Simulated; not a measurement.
Start of a relaxation, 2 HCl a cell, inverted, over a bridge Mg-Mg site (Mg2Si, Fm-3m (No. 225), (1 1 0) face):

```
CELL_PARAMETERS angstrom
8.87230 0.00000 0.00000
0.00000 6.27367 0.00000
0.00000 0.00000 23.71895
ATOMIC_POSITIONS crystal
Mg 0.50000 0.75000 0.33728
Mg 0.00000 0.75000 0.33728
Mg 0.50000 0.25000 0.33728
Mg 0.00000 0.25000 0.33728
Si 0.25000 0.50000 0.33728
Si 0.75000 0.50000 0.33728
Mg 0.75000 0.26213 0.43270
Mg 0.25000 0.26213 0.43270
Mg 0.75000 0.73787 0.43270
Mg 0.25000 0.73787 0.43270
Si 0.50000 0.00000 0.43239
Si 0.00000 0.00000 0.43239
Mg 0.00000 0.73417 0.52418
Mg 0.50000 0.73417 0.52418
Mg 0.00000 0.26583 0.52418
Mg 0.50000 0.26583 0.52418
Si 0.75000 0.50000 0.53028
Si 0.25000 0.50000 0.53028
Cl 0.50000 0.00000 0.64296
H 0.50000 0.00000 0.58888
Cl 0.00000 0.50000 0.65055
H 0.00000 0.50000 0.59647
```

The calculation used DFT PBE+D3(BJ), scalar-relativistic, plane waves, PAW. Plane waves to 420 eV, a k mesh through Γ of 2×3×1 on the computed 22-atom cell and Gaussian smearing (0.05 eV); no spin polarisation. The cell repeats along c with a dipole correction in the vacuum.

Atoms 1, 2, 3, 4, 5, 6 (counted from 1) are held. The cell is fixed. Force threshold 0.04 eV/Å.

```csv
step,E − E_final (eV),largest force (eV/Å)
1,0.451,1.769
2,0.199,0.661
3,0.100,0.434
4,0.033,0.185
5,0.006,0.178
6,0.002,0.112
7,0.001,0.101
8,0.000,0.011
9,0.000,0.011
```

Q: What is the final structure?

A:
```xyz
22
Lattice="8.8723 0.0000 0.0000 0.0000 6.2737 0.0000 0.0000 0.0000 23.7190" Properties=species:S:1:pos:R:3 pbc="T T T"
Mg    4.4362    4.7052    8.0000
Mg    0.0000    4.7052    8.0000
Mg    4.4362    1.5684    8.0000
Mg    0.0000    1.5684    8.0000
Si    2.2181    3.1368    8.0000
Si    6.6542    3.1368    8.0000
Mg    6.6433    1.6355   10.2654
Mg    2.2290    1.6355   10.2654
Mg    6.6433    4.6382   10.2654
Mg    2.2290    4.6382   10.2654
Si    4.4362    0.0000   10.2738
Si    0.0000    0.0000   10.2412
Mg    0.0000    4.6043   12.4089
Mg    4.4362    4.6302   12.5019
Mg    0.0000    1.6693   12.4089
Mg    4.4362    1.6435   12.5019
Si    6.6597    3.1368   12.5689
Si    2.2126    3.1368   12.5689
Cl    4.4362    6.2737   15.9807
H     4.4362    6.2737   14.6722
Cl    8.8723    9.4105   16.2696
H     8.8723    9.4105   14.9690
```

The end is the local minimum or symmetric point that this start leads to. The slab is only 4.4 Å thick, so the energy isn't converged with thickness.

Cost: 1 run of about 5.9 core-minutes, on Intel Xeon Platinum 8488C (Sapphire Rapids) (shared hosts).